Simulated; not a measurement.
# Relaxed lattice of Al$_{3}$GaN$_{4}$ against the dispersion correction

Method: plane-wave DFT with PAW (420 eV, 500 eV for r²SCAN). Each run relaxes cell and atoms to zero pressure from this start:

```
Al Ga N
1.0
     5.03769    0.00000    0.00000
     0.00000    3.12544    0.00000
    -0.00336    0.00000    5.41117
Al Ga N
3 1 4
Direct
  0.50010 0.50000 0.16728
  0.00076 0.50000 0.83496
  0.00089 0.00000 0.33158
  0.49971 0.00000 0.66616
  0.11014 0.00000 0.66630
  0.12259 0.50000 0.16717
  0.62590 0.50000 0.84128
  0.62351 0.00000 0.32526
```

- Γ-centred k-mesh: 6×8×4
- occupation rule: Gaussian smearing, 0.02 eV
- spin treatment: unpolarised

Lengths are those of the conventional cell, space group Pm.

```tsv
dispersion correction	a (Å)	b (Å)	c (Å)	β (°)	volume (Å³/atom)	gap on mesh (eV)
PBE, none	5.083	3.151	5.455	90.04	10.92	3.37
PBE, D3(BJ)+ATM	5.050	3.132	5.423	90.04	10.72	3.52
PBE, D4	5.038	3.126	5.411	90.04	10.65	3.57
r2SCAN, none	5.038	3.125	5.410	90.03	10.65	4.15
r2SCAN, rVV10	5.031	3.121	5.403	90.03	10.60	4.14
```

Q: What does PBE, D3(BJ) give?

A: It gives:

```csv
dispersion correction,a (Å),b (Å),c (Å),β (°),volume (Å³/atom),gap on mesh (eV)
"PBE, D3(BJ)",5.046,3.130,5.418,90.04,10.70,3.54
```

Cost: 6 runs of about 13 core-minutes in all, on Intel Xeon Processor @ 2.70GHz (shared hosts).